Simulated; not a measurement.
# 87Rb NMR of the central transition in RbNa₃Li₁₂Si₄O₁₆

Cell: a Materials Project structure (computed, not necessarily an observed phase), atoms as given.

Space group I4/m (No. 87); a = 10.9854, c = 6.3558 Å.

| site | Wyckoff | site symmetry | x | y | z |
| --- | --- | --- | --- | --- | --- |
| Rb | 2a | 4/m.. | 0.0000 | 0.0000 | 0.0000 |
| Na2 | 4d | -4.. | 0.0000 | 0.5000 | 0.7500 |
| Na4 | 2b | 4/m.. | 0.0000 | 0.0000 | 0.5000 |
| Li5 | 8h | m.. | 0.4275 | 0.7863 | 0.5000 |
| Li9 | 16i | 1 | 0.2339 | 0.8924 | 0.7433 |
| Si | 8h | m.. | 0.2802 | 0.0748 | 0.5000 |
| O21 | 16i | 1 | 0.3033 | 0.4164 | 0.2166 |
| O29 | 8h | m.. | 0.9352 | 0.6606 | 0.5000 |
| O33 | 8h | m.. | 0.3921 | 0.1748 | 0.5000 |

One atom of each set is listed; the run and its k-mesh use a cell of 36 atoms with edges of 8.39, 8.39, 8.39 Å.

Level of theory: DFT, r2SCAN, plane waves and PAW, scalar-relativistic, 500 eV cutoff, Γ-centred 4×4×4 k-points, Fermi–Dirac smearing 0.02 eV.

87Rb has I = 3/2 and Q = 133.5 mb (Pyykkö 2018); at 28.2 T its Larmor frequency is ν₀ = 394.3 MHz. Only the quadrupole interaction is simulated: positions count from each site's isotropic chemical shift, and J coupling is left out, as are shift anisotropy and dipolar coupling, which fast spinning averages.

Q: Simulate the second-order pattern (fast magic-angle spinning, Gaussian broadening 0.1 kHz) of site Rb (8 O at 2.96 Å).

A: The calculation gives C_Q = -4.29 MHz and η = 0.00, so ν_Q = 2.14 MHz and the centre of gravity lies at -2.95 ppm (-1.16 kHz).

| offset (kHz) | height |
| --- | --- |
| -3.037 | 0 |
| -2.966 | 0 |
| -2.894 | 3 |
| -2.823 | 5 |
| -2.752 | 5 |
| -2.680 | 5 |
| -2.609 | 5 |
| -2.538 | 5 |
| -2.466 | 5 |
| -2.395 | 5 |
| -2.324 | 5 |
| -2.252 | 6 |
| -2.181 | 6 |
| -2.110 | 6 |
| -2.038 | 6 |
| -1.967 | 6 |
| -1.896 | 16 |
| -1.824 | 65 |
| -1.753 | 73 |
| -1.682 | 52 |
| -1.610 | 44 |
| -1.539 | 39 |
| -1.468 | 37 |
| -1.396 | 35 |
| -1.325 | 34 |
| -1.254 | 34 |
| -1.182 | 34 |
| -1.111 | 34 |
| -1.040 | 34 |
| -0.968 | 35 |
| -0.897 | 37 |
| -0.826 | 39 |
| -0.754 | 42 |
| -0.683 | 46 |
| -0.612 | 53 |
| -0.540 | 69 |
| -0.469 | 100 |
| -0.398 | 68 |
| -0.326 | 8 |
| -0.255 | 0 |

An axis of threefold or higher order runs through Rb, so V_zz lies along it and η is zero.

The largest force is 0.5 eV/Å, so the atoms aren't at the calculated equilibrium and relaxing them would move these values. Without spin–orbit coupling (the program notes it for Rb) the gradients can shift by some per cent, and by up to a factor of two, as the program warns.

The run took 75 s of wall time (75 s of CPU time) and 2.2 GiB at its peak, on 1 thread of AMD EPYC 9R14 (Zen 4) (x86_64; 16 cores open to the job, memory cap 2.5 GiB, no GPU), a shared host with a load of 0.3 a core.
